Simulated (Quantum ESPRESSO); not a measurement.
Runs of Quantum ESPRESSO 7.5 on TaRu. The structure is orthorhombic, space group Cmmm (No. 65). The conventional cell has a = 3.308 Å, b = 4.683 Å, c = 4.162 Å, α = 90.00°, β = 90.00°, γ = 90.00°. Ta (site symmetry mmm) has 4 Ru at 2.66 Å and 4 Ta at 2.87 Å as nearest neighbours. Around Ru (site symmetry mmm) lie 4 Ta at 2.66 Å and 4 Ru at 2.87 Å. The cell comes from a database or a generator and needn't be the stable form of this composition.

| task | level | potentials or basis | cell | k mesh | cutoff (eV) | smearing | k mesh for the Wannier functions | form of the LDA correlation | gap on the mesh (eV) | pressure (GPa) | V0 of scaled cells (Å³/atom) | B0 (GPa) |
| --- | --- | --- | --- | --- | --- | --- | --- | --- | --- | --- | --- | --- |
| Wannier functions | PBEsol | GBRV 1.5 PBEsol | as given | 8 × 8 × 6 | 762 | fermi-dirac 0.05 eV | 6 × 6 × 4 | - | none | -9.0 | - | - |
| band structure | PBEsol | PseudoDojo 0.4.1 SR PBEsol standard | as given | 10 × 10 × 7 | 1143 | fermi-dirac 0.05 eV | - | - | none | -8.5 | - | - |
| band structure | PBEsol | GBRV 1.5 PBEsol | as given | 10 × 10 × 7 | 762 | fermi-dirac 0.05 eV | - | - | none | -9.0 | - | - |
| phonons | PBEsol | GBRV 1.5 PBEsol | relaxed | 8 × 8 × 6 | 762 | gaussian 0.136 eV | - | - | none | 0.0 | - | - |
| equation of state | PBEsol | GBRV 1.5 PBEsol | as given | 10 × 10 × 7 | 762 | fermi-dirac 0.05 eV | - | - | - | - | 15.54 | 264 |
| band structure | PBEsol | PseudoDojo 0.4 SR PBEsol stringent | as given | 10 × 10 × 7 | 1796 | fermi-dirac 0.05 eV | - | - | none | -8.8 | - | - |
| equation of state | LDA | GBRV 1.5 LDA | as given | 10 × 10 × 7 | 762 | fermi-dirac 0.05 eV | - | PZ81 | - | - | (b) | (a) |

Alike in all rows: no spin polarisation.

Task: Fill in the values left out.

Result: (a) 277; (b) 15.23.

Caveats: the cell was scaled at fixed shape and fractional positions, which overstates the stiffness of a crystal with free parameters, most of all of layers and chains (some runs); the Wannier minimisation didn't converge (some runs); the mesh is thin for the phonons of a metal (some runs).

A k mesh can miss the band edges, and the runs leave out spin-orbit coupling on Ru, Ta.

A gap of «none» marks a metal or a gap under the smearing width.

Not every run made on this cell is shown here.

Timing: 7 timed runs behind this took 74 s to 7.3 min of wall time each (median 4.1 min), on 1 to 2 threads or MPI ranks of various AMD EPYC and Arm Neoverse processors. For example: PBEsol band structure (3 runs, 2 atoms), 74 s to 5.6 min each on 2 MPI ranks; PBEsol equation of state (2 atoms), 4.1 min on 2 MPI ranks; LDA equation of state (2 atoms), 4.2 min on 2 MPI ranks; PBEsol phonon run, 7.3 min on one thread. Each time covers all that its run computed. The hosts were shared with other jobs.
